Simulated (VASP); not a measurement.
# CsBr (Pm-3m) in VASP: a series of runs

Aim: see how the results for CsBr move with the level of theory and the settings. Levels: LDA, PBEsol, r2SCAN. Tasks: single point.

Program: VASP 6.6.1. These are calculated values, not measurements. Logs are shortened: lines on timing, memory, paths and dates and some standing lists are left out, and cuts for length are marked.

## 1. Starting point

The structure is cubic, space group Pm-3m (No. 221). The conventional cell has a = 4.286 Å, b = 4.286 Å, c = 4.286 Å, α = 90.00°, β = 90.00°, γ = 90.00°. Around Cs (site symmetry m-3m) lie 8 Br at 3.71 Å. Around Br (site symmetry m-3m) lie 8 Cs at 3.71 Å.

## 2. Single point, LDA

File INCAR:

```
  PREC = Accurate
  ENCUT = 520
  EDIFF = 1E-7
  ISMEAR = 0
  SIGMA = 0.01
  LREAL = F
  LASPH = T
  NELM = 100
  ALGO = Normal
  ISIF = 2
  LWAVE = F
  LCHARG = T
  GGA = CA
  LELF = T
  LVHAR = T
  NBANDS = 15
  LUSENCCL = F
```

File KPOINTS:

```
Automatic mesh
0
Gamma
  4 4 4
```

File POSCAR:

```
CsBr
1.0
    4.2860000000      0.0000000000      0.0000000000
    0.0000000000      4.2860000000      0.0000000000
    0.0000000000      0.0000000000      4.2860000000
Cs Br
1 1
Direct
    0.0000000000      0.0000000000      0.0000000000
    0.5000000000      0.5000000000      0.5000000000
```

Potentials or basis: VASP PAW LDA potentials, release 64 (Cs_sv, Br).

Launch:

```sh
cat potpaw_LDA.64/Cs_sv/POTCAR potpaw_LDA.64/Br/POTCAR > POTCAR
mpirun -np 1 vasp_std > vasp.out
```

OUTCAR:

```text
PREC = Accurate
   ENCUT = 520
   EDIFF = 1E-7
   ISMEAR = 0
   LREAL = F
   LASPH = T
   NELM = 100
   ISIF = 2
   GGA = CA

 ion  position               nearest neighbor table
   1  0.000  0.000  0.000-
   2  0.500  0.500  0.500-

  LATTYP: Found a simple cubic cell.
 ALAT       =     4.2860000000

  Lattice vectors:

 A1 = (   4.2860000000,   0.0000000000,   0.0000000000)
 A2 = (   0.0000000000,   4.2860000000,   0.0000000000)
 A3 = (   0.0000000000,   0.0000000000,   4.2860000000)

Analysis of symmetry for initial positions (statically):
=====================================================================
 Subroutine PRICEL returns:
 Original cell was already a primitive cell.

 Routine SETGRP: Setting up the symmetry group for a
 simple cubic supercell.

 Subroutine GETGRP returns: Found 48 space group operations
[... 9 lines left out ...]

 Routine SETGRP: Setting up the symmetry group for a
 simple cubic supercell.

 Subroutine GETGRP returns: Found 48 space group operations
[... 11 lines left out ...]
                                     Primitive cell

  volume of cell :      78.7329

  direct lattice vectors                    reciprocal lattice vectors
     4.286000000  0.000000000  0.000000000     0.233317779  0.000000000  0.000000000
     0.000000000  4.286000000  0.000000000     0.000000000  0.233317779  0.000000000
     0.000000000  0.000000000  4.286000000     0.000000000  0.000000000  0.233317779

  length of vectors
     4.286000000  4.286000000  4.286000000     0.233317779  0.233317779  0.233317779

  position of ions in fractional coordinates (direct lattice)
     0.000000000  0.000000000  0.000000000
     0.500000000  0.500000000  0.500000000

  ion indices of the primitive-cell ions
   primitive index   ion index
                 1           1
                 2           2

----------------------------------------------------------------------------------------

 KPOINTS: Automatic mesh

Automatic generation of k-mesh.
 Grid dimensions read from file:
 generate k-points for:    4    4    4

 Generating k-lattice:

  Cartesian coordinates                     Fractional coordinates (reciprocal lattice)
     0.058329445  0.000000000  0.000000000     0.250000000  0.000000000  0.000000000
     0.000000000  0.058329445  0.000000000     0.000000000  0.250000000  0.000000000
     0.000000000  0.000000000  0.058329445     0.000000000  0.000000000  0.250000000

  Length of vectors
     0.058329445  0.058329445  0.058329445

  Shift w.r.t. Gamma in fractional coordinates (k-lattice)
     0.000000000  0.000000000  0.000000000

 Subroutine IBZKPT returns following result:
 ===========================================

 Found     10 irreducible k-points:

 Following reciprocal coordinates:
            Coordinates               Weight
  0.000000  0.000000  0.000000      1.000000
  0.250000  0.000000  0.000000      6.000000
  0.500000  0.000000  0.000000      3.000000
  0.250000  0.250000  0.000000     12.000000
  0.500000  0.250000  0.000000     12.000000
  0.500000  0.500000  0.000000      3.000000
  0.250000  0.250000  0.250000      8.000000
  0.500000  0.250000  0.250000     12.000000
  0.500000  0.500000  0.250000      6.000000
  0.500000  0.500000  0.500000      1.000000
   k-points           NKPTS =     10   k-points in BZ     NKDIM =     10   number of bands    NBANDS=     15
   number of dos      NEDOS =    301   number of ions     NIONS =      2
   total plane-waves  NPLWV =  32768
   dimension x,y,z NGX =    32 NGY =   32 NGZ =   32
   dimension x,y,z NGXF=    64 NGYF=   64 NGZF=   64
   ions per type =               1   1
   NGX,Y,Z   is equivalent  to a cutoff of  12.41, 12.41, 12.41 a.u.
   NGXF,Y,Z  is equivalent  to a cutoff of  24.82, 24.82, 24.82 a.u.
 SYSTEM =  unknown system
   PREC   = accura    normal or accurate (medium, high low for compatibility)
   ISTART =      0    job   : 0-new  1-cont  2-samecut
   ICHARG =      2    charge: 1-file 2-atom 10-const
   ISPIN  =      1    spin polarized calculation?
   LNONCOLLINEAR =      F non collinear calculations
   LSORBIT =      F    spin-orbit coupling
   LASPH  =      T    aspherical Exc in radial PAW
   ENCUT  =  520.0 eV  38.22 Ry    6.18 a.u.   7.97  7.97  7.97*2*pi/ulx,y,z
   NELM   =    100;   NELMIN=  2; NELMDL= -5     # of ELM steps
   EDIFF  = 0.1E-06   stopping-criterion for ELM
   LREAL  =      F    real-space projection
   EDIFFG = 0.1E-05   stopping-criterion for IOM
   NSW    =      0    number of steps for IOM
   IBRION =     -1    ionic relax: 0-MD 1-quasi-New 2-CG
   NFREE  =      0    steps in history (QN), initial steepest desc. (CG)
   ISIF   =      2    stress and relaxation
   ISYM   =      2    0-nonsym 1-usesym 2-fastsym
   POTIM  = 0.5000    time-step for ionic-motion
   TEBEG  =    0.0;   TEEND  =   0.0 temperature during run
   PSTRESS=    0.0 pullay stress
   NELECT =      16.0000    total number of electrons
   NUPDOWN=      -1.0000    fix difference up-down
   EMIN   =  10.00;   EMAX   =-10.00  energy-range for DOS
   EFERMI =   0.00;   METHOD = LEGACY
   ISMEAR =     0;   SIGMA  =   0.01  broadening in eV -4-tet -1-fermi 0-gaus
   EFERMI_NEDOS =   21; number of points for ismear=-14 and -15
   IALGO  =     38    algorithm
   IMIX   =      4    mixing-type and parameters
     AMIX     =   0.40;   BMIX     =  1.00
     AMIX_MAG =   1.60;   BMIX_MAG =  1.00
  volume/ion in A,a.u.               =      39.37       265.66
  Fermi-wavevector in a.u.,A,eV,Ry     =   0.962489  1.818841 12.604247  0.926386
  Thomas-Fermi vector in A             =   2.091953
   LORBIT       =      0    0 simple, 1 ext, 2 COOP (PROOUT), +10 PAW based schemes
   GGA     = CA    functional components
   LHFCALC =     F    Hartree Fock is set to
   AEXX    =    0.0000 exact exchange contribution
   IVDW    =     0    specifies the selected vdW correction
   LEPSILON=     F    determine dielectric tensor
   LRPA    =     F    only Hartree local field effects (RPA)
 non-spin polarized calculation
 Gauss-broadening in eV      SIGMA  =   0.01
  energy-cutoff  :      520.00
  volume of cell :       78.73
 maximum number of plane-waves:      2176
 NGX is ok and might be reduce to    32
   NGX = 15   NGY = 15   NGZ = 15

 number of electron      15.9999998 magnetization

 Free energy of the ion-electron system (eV)
  ---------------------------------------------------
  ext. energy  EPLUGINS =         0.00000000
  ---------------------------------------------------
  free energy    TOTEN  =        -6.75106092 eV

  energy without entropy =       -6.75106092  energy(sigma->0) =       -6.75106092

 E-fermi :  -0.3164     XC(G=0):  -8.4143

 val. band max:       -0.4069439148   @ k =   0.0000   0.0000   0.0000
 cond. band min:       3.7342148479   @ k =   0.0000   0.0000   0.0000
 fundamental gap:      4.1411587627
 Fermi energy:        -0.3164242039

 k-point     1 :       0.0000    0.0000    0.0000
  band No.  band energies     occupation
      1     -20.1277      2.00000
      2     -12.8004      2.00000
      3      -6.7159      2.00000
      4      -6.7159      2.00000
      5      -6.7159      2.00000
      6      -0.4069      2.00000
      7      -0.4069      2.00000
      8      -0.4069      2.00000
      9       3.7342      0.00000
     10       4.2609      0.00000
     11       4.2609      0.00000
     12       8.6300      0.00000
     13       8.6300      0.00000
     14       8.6300      0.00000
     15      11.5630      0.00000

 k-point     2 :       0.2500    0.0000    0.0000
  band No.  band energies     occupation
      1     -20.0998      2.00000
      2     -12.8086      2.00000
      3      -6.9343      2.00000
      4      -6.6600      2.00000
      5      -6.6600      2.00000
      6      -1.2127      2.00000
      7      -0.5168      2.00000
      8      -0.5168      2.00000
      9       4.6528      0.00000
     10       5.0833      0.00000
     11       5.5449      0.00000
     12       8.3650      0.00000
     13       8.3650      0.00000
     14       8.9387      0.00000
     15       9.2224      0.00000

 k-point     3 :       0.5000    0.0000    0.0000
  band No.  band energies     occupation
      1     -20.0714      2.00000
      2     -12.8194      2.00000
      3      -7.1240      2.00000
      4      -6.6022      2.00000
      5      -6.6022      2.00000
      6      -1.8075      2.00000
      7      -0.6321      2.00000
      8      -0.6321      2.00000
      9       5.2868      0.00000
     10       6.6551      0.00000
     11       7.0633      0.00000
     12       7.6773      0.00000
     13       8.3539      0.00000
     14       8.3539      0.00000
     15       9.3683      0.00000

 k-point     4 :       0.2500    0.2500    0.0000
  band No.  band energies     occupation
      1     -20.0739      2.00000
      2     -12.7834      2.00000
      3      -7.0441      2.00000
      4      -6.8809      2.00000
      5      -6.6144      2.00000
      6      -1.2382      2.00000
      7      -0.7613      2.00000
      8      -0.5181      2.00000
      9       5.1034      0.00000
     10       5.4567      0.00000
     11       6.3623      0.00000
     12       7.4299      0.00000
     13       8.0141      0.00000
     14       8.6147      0.00000
     15       9.7102      0.00000
[... 55 lines left out ...]
 k-point     8 :       0.5000    0.2500    0.2500
  band No.  band energies     occupation
      1     -20.0244      2.00000
      2     -12.7089      2.00000
      3      -7.2346      2.00000
      4      -6.9690      2.00000
      5      -6.8852      2.00000
      6      -1.3259      2.00000
      7      -1.1842      2.00000
      8      -0.7433      2.00000
      9       5.9473      0.00000
     10       6.1502      0.00000
     11       6.5036      0.00000
     12       7.4777      0.00000
     13       8.0725      0.00000
     14       8.9098      0.00000
     15      11.0831      0.00000

 k-point     9 :       0.5000    0.5000    0.2500
  band No.  band energies     occupation
      1     -20.0010      2.00000
      2     -12.6570      2.00000
      3      -7.2460      2.00000
      4      -7.2460      2.00000
      5      -6.8527      2.00000
      6      -1.3233      2.00000
      7      -1.3233      2.00000
      8      -1.1079      2.00000
      9       6.0482      0.00000
     10       6.2692      0.00000
     11       7.0055      0.00000
     12       7.0055      0.00000
     13       9.6453      0.00000
     14       9.6453      0.00000
     15      10.8456      0.00000

 k-point    10 :       0.5000    0.5000    0.5000
  band No.  band energies     occupation
      1     -19.9784      2.00000
      2     -12.6166      2.00000
      3      -7.1432      2.00000
      4      -7.1432      2.00000
      5      -7.1432      2.00000
      6      -1.6416      2.00000
      7      -1.6416      2.00000
      8      -1.6416      2.00000
      9       7.7676      0.00000
     10       7.7676      0.00000
     11       7.7676      0.00000
     12       8.5023      0.00000
     13       8.5023      0.00000
     14       8.5023      0.00000
     15      10.9569      0.00000

------------------------ aborting loop because EDIFF is reached ----------------------------------------

  FORCE on cell =-STRESS in cart. coord.  units (eV):
  Direction    XX          YY          ZZ          XY          YZ          ZX
  --------------------------------------------------------------------------------------
  -------------------------------------------------------------------------------------
  Total       -0.7891374     -0.7891374     -0.7891374     -0.0000000      0.0000000      0.0000000
  in kB      -16.0585643    -16.0585643    -16.0585643     -0.0000000      0.0000000      0.0000000
  external PRESSURE =     -16.0585643 kB  Pullay stress =       0.0000000 kB

 VOLUME and BASIS-vectors are now :
 -----------------------------------------------------------------------------
  energy-cutoff  :      520.00
  volume of cell :       78.73
      direct lattice vectors                 reciprocal lattice vectors
     4.286000000  0.000000000  0.000000000     0.233317779  0.000000000  0.000000000
     0.000000000  4.286000000  0.000000000     0.000000000  0.233317779  0.000000000
     0.000000000  0.000000000  4.286000000     0.000000000  0.000000000  0.233317779

 POSITION                                       TOTAL-FORCE (eV/Angst)
 -----------------------------------------------------------------------------------
      0.00000      0.00000      0.00000         0.000000      0.000000      0.000000
      2.14300      2.14300      2.14300         0.000000      0.000000      0.000000
 -----------------------------------------------------------------------------------
    total drift:                                0.000000      0.000000     -0.000000

  FREE ENERGIE OF THE ION-ELECTRON SYSTEM (eV)
  ---------------------------------------------------
  free  energy   TOTEN  =        -6.7510609153 eV

  energy  without entropy=       -6.7510609153  energy(sigma->0) =       -6.75106092
```

Run time: 14 s. Hardware: 1 × NVIDIA H100 80GB with 1 thread of AMD EPYC 7R13 (Zen 3), shared host; peak memory 1.2 GiB.

What came out:

```yaml
Free_energy: -6.7511 eV
Pressure: -1.6 GPa
Band_gap_on_the_k_mesh: 4.14 eV, direct
```

Caveat: spin-orbit coupling is left out, which moves the levels of the heavy elements. Expect the measured gap to be larger: semilocal functionals such as LDA lack the derivative discontinuity.

## 3. Single point, PBEsol

File INCAR:

```
SYSTEM = CsBr
  PREC = Accurate
  ENCUT = 520
  EDIFF = 1E-7
  ISMEAR = 0
  SIGMA = 0.01
  LREAL = .False.
  LASPH = .True.
  NELM = 80
  ALGO = Normal
  ISIF = 2
  LWAVE = .False.
  LCHARG = .False.
  GGA = PS
  NBANDS = 15
  LUSENCCL = .False.
```

File KPOINTS:

```
regular mesh
0
Gamma
  4 4 4
  0 0 0
```

POSCAR is that of step 2.

Potentials or basis: VASP PAW PBE potentials, release 64 (Cs_sv, Br).

Launch:

```sh
cat potpaw_PBE.64/Cs_sv/POTCAR potpaw_PBE.64/Br/POTCAR > POTCAR
mpirun -np 1 vasp_std > vasp.out
```

Wall time 17 s (1 × NVIDIA H100 80GB with 1 thread of AMD EPYC 7R13 (Zen 3), shared host); peak memory 1.2 GiB.

It converged, with:

```
Free energy            : -6.3435 eV
Pressure               : -0.4 GPa
Band gap on the k mesh : 4.33 eV, direct
```

Levels at points of the mesh, in eV from the valence-band top:
| k point | band 6 | band 7 | band 8 | band 9 | band 10 | band 11 |
| --- | --- | --- | --- | --- | --- | --- |
| (0.00, 0.00, 0.00) | 0.00 | 0.00 | 0.00 | 4.33 | 4.80 | 4.80 |
| (0.50, 0.00, 0.00) | -1.37 | -0.22 | -0.22 | 5.84 | 7.21 | 7.60 |
| (0.50, 0.50, 0.00) | -0.59 | -0.59 | 0.00 | 5.14 | 5.37 | 7.16 |
| (0.50, 0.50, 0.50) | -1.21 | -1.21 | -1.21 | 8.26 | 8.26 | 8.26 |

Caveat: the PAW data sets were made with another functional, which shifts forces and pressure a little; spin-orbit coupling is left out, which moves the levels of the heavy elements. Expect the measured gap to be larger: semilocal functionals such as PBEsol lack the derivative discontinuity.

(Continued in part 2 of 2.)
